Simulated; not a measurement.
## Structures of MoPd2: which is lowest?

Plane-wave DFT with scalar-relativistic PAW potentials, cutoff 420 eV, Γ-centred meshes chosen by cell and gap, Gaussian smearing with energies taken to zero width. Every cell was relaxed (cell and atoms) in a run of its own, within the symmetry of its start. Functional: PBE.

Relaxed structures (starts from databases or built by putting these elements on another compound's sites):
A. Fd-3m, 6 atoms in the computed cell, a = 7.230 Å; sites (symmetry × multiplicity) Mo -43m × 8, Pd .-3m × 16; start: built
B. I4/mmm, 3 atoms in the computed cell, a = 3.323 Å, c = 8.371 Å; sites (symmetry × multiplicity) Mo 4/mmm × 2, Pd 4mm × 4; start: built
C. P6/mmm, 3 atoms in the computed cell, a = 4.458 Å, c = 2.662 Å; sites (symmetry × multiplicity) Mo 6/mmm × 1, Pd -6m2 × 2; start: built
D. Immm, 3 atoms in the computed cell, a = 2.762 Å, b = 3.969 Å, c = 8.272 Å; sites (symmetry × multiplicity) Mo mmm × 2, Pd mm2 × 4; start: database

Problem. Rank them by energy. Could pressure change the order?

Solution.
| structure | group | E − E(lowest) (meV/atom) | V (Å³/atom) | gap on mesh (eV) |
| --- | --- | --- | --- | --- |
| D | Immm | 0.0 | 15.12 | 0.00 |
| C | P6/mmm | 145 | 15.28 | 0.00 |
| B | I4/mmm | 157 | 15.41 | 0.00 |
| A | Fd-3m | 468 | 15.75 | 0.00 |

D is lowest, 145 meV/atom under C. The lowest is also the densest of these, so pressure wouldn't bring one of the others in at first order. Other structures may lie lower than all of these, and vibrations aren't counted.

Run times: 4 timed runs behind this (PBE cell relaxation; inputs of 3 to 6 atoms) needed 56 s to 8.5 min of wall time each, on one thread of various Arm Neoverse and Intel Xeon processors. Launch command: `dft run input.yaml --threads 1 --pin off --max-ram 2560MiB --backend cpu --events-out ev --progress --plain --runs-dir out`. The hosts were shared with other jobs. The program was a development build.
